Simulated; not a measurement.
Crystal: La3AlN.

```xyz
5
Lattice="5.0975 0.0000 0.0000 0.0000 5.0975 0.0000 0.0000 0.0000 5.0975" Properties=species:S:1:pos:R:3 pbc="T T T"
La    2.5488    0.0000    2.5488
La    0.0000    2.5488    2.5488
La    2.5488    2.5488    0.0000
Al    0.0000    0.0000    0.0000
N     2.5488    2.5488    2.5488
```

The cell comes from a database or a generator and needn't be the stable form of this composition.

Base run:

```yaml
Program: an electronic-structure code
Functional: PBEsol
Potentials_or_basis: built-in PAW
Cutoff: "420 eV (not typed: the program's choice for these potentials)"
k_mesh: 5 × 5 × 5
Occupations: fermi-dirac, width 0.05 eV
Spin: no spin polarisation
Hubbard_terms: La f U = 8 eV
```

Its results: band gap on the k mesh none (metal or under the smearing width); pressure 0.0 GPa.

The run is repeated on the same cell with these changes: hubbard terms from La f U = 8 eV to La f U = 4 eV. What comes out?

Band gap on the k mesh none (metal or under the smearing width); pressure -1.1 GPa.

Caveats: the magnetic or orbital state may not be the lowest; U without spin polarisation on a metal has little footing; the PAW data sets come from PBE, with cores solved anew for the run's functional, which leaves a small shift of forces and pressure; the density of states is complete only up to the lowest level of the last band computed.

Timing: two timed runs behind this (inputs of 5 atoms) needed 3.5 s of wall time each, on 2 threads of Intel Xeon 6975P-C (Granite Rapids). Launch command: `dft run input.yaml --threads 2 --pin off --max-ram 5632MiB --backend cpu --events-out ev --progress --plain --runs-dir out`. The hosts were shared, so the times are rough. The program was a development build.
